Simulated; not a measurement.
AlAs:

```
As Al
1.0
     0.00000    2.83040    2.83040
     2.83040    0.00000    2.83040
     2.83040    2.83040    0.00000
As Al
1 1
Cartesian
  4.2456 4.2456 4.2456
  0.0000 0.0000 0.0000
```

Base run:

* Program: an electronic-structure code
* Functional: BPBE
* Potentials or basis: built-in PAW
* Cutoff: 420 eV (not typed: the program's choice for these potentials)
* k mesh: 8 × 8 × 8
* Occupations: fermi-dirac, width 0.05 eV
* Spin: no spin polarisation

Its results: band gap on the k mesh 1.45 eV, indirect (least direct gap 2.06 eV).

After a change of settings the same cell gave: band gap on the k mesh 1.80 eV, indirect (least direct gap 2.71 eV). Which change was it?
A. functional from BPBE to PBE; k mesh from 8 × 8 × 8 to 5 × 5 × 5
B. functional from BPBE to PBE; potentials or basis from built-in PAW to built-in PAW earlier set; cutoff from 420 eV (not typed: the program's choice for these potentials) to 1050 eV; valence electrons from 18 to 26
C. functional from BPBE to r2SCAN; cutoff from 420 eV (not typed: the program's choice for these potentials) to 500 eV (not typed: the program's choice for these potentials); occupations from fermi-dirac, width 0.05 eV to fixed
D. functional from BPBE to LDA; spin from no spin polarisation to spin-orbit coupling, no magnetisation; potential files from those of the base run to others of the same set

C.

Run times: 7 timed runs behind this (inputs of 2 atoms) needed 0.43 to 42 s of wall time each (median 16 s), on 2 threads of Arm Neoverse V2. Among them: PBE single point, 0.43 s; BPBE band structure, 2.4 s; LDA band structure with spin-orbit coupling, 16 s; PBE band structure (2 runs), 17 s each. The times give a sense of scale, and aren't a controlled comparison. The hosts were shared, and the program was a development build.
